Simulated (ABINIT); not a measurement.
Runs of ABINIT 10.8.3 (patched build) on TiSe2. Symmetry: P-3m1, No. 164, trigonal system. The conventional cell has a = 3.536 Å, b = 3.536 Å, c = 6.004 Å, α = 90.00°, β = 90.00°, γ = 120.00°. Se (site symmetry 3m) has 3 Ti at 2.55 Å as nearest neighbours. Around Ti (site symmetry -3m) lie 6 Se at 2.55 Å. 

| task | level | potentials or basis | k mesh | cutoff (eV) | fine-grid cutoff | gap on the mesh (eV) | pressure (GPa) | largest force (eV/Å) |
| --- | --- | --- | --- | --- | --- | --- | --- | --- |
| single point | PBEsol | JTH PAW PBE v2.0 | 12 × 12 × 6 | 408 | 816.342 eV | none | (a) | 0.07 |
| band structure | rPW86PBE | JTH PAW PBE v2.0 | 9 × 9 × 5 | 408 | 816.342 eV | none | 5.5 | 0.32 |
| single point | PBE | SG15 NC PBE v1.2 | 7 × 7 × 4 | 1061 | - | none | 1.5 | 0.10 |
| band structure | RPBE | JTH PAW PBE v2.0 | 9 × 9 × 5 | 408 | 816.342 eV | none | 3.9 | (c) |
| single point | LDA | PseudoDojo NC SR LDA v0.4.1 standard | 7 × 7 × 4 | 1061 | - | none | (b) | 0.27 |

Alike in all rows: no spin polarisation; cell as given; smearing fermi-dirac 0.05 eV.

Task: Fill in the values left out.

Result: (a) -2.2; (b) -5.3; (c) 0.16.

Caveats: the PAW data sets were made with another functional, which shifts forces and pressure a little (some runs); this functional lacks dispersion, which binds the layers, so the pressure and a relaxed spacing across them are unreliable (some runs).

A k mesh can miss the band edges, and the runs leave out spin-orbit coupling on Se.

A gap of «none» marks a metal or a gap under the smearing width.

The runs don't all hold the same shells in valence.

Wall time of the runs with 3 atoms in the input: PBEsol single point, 77 s; RPBE band structure, 85 s; rPW86PBE band structure, 91 s; PBE single point, 95 s; LDA single point, 2.8 min. They ran on one thread of Arm Neoverse V1. Launch command: `abinit run.abi > log 2>&1`. This isn't a like-for-like benchmark. The hosts were shared, so the times are rough.
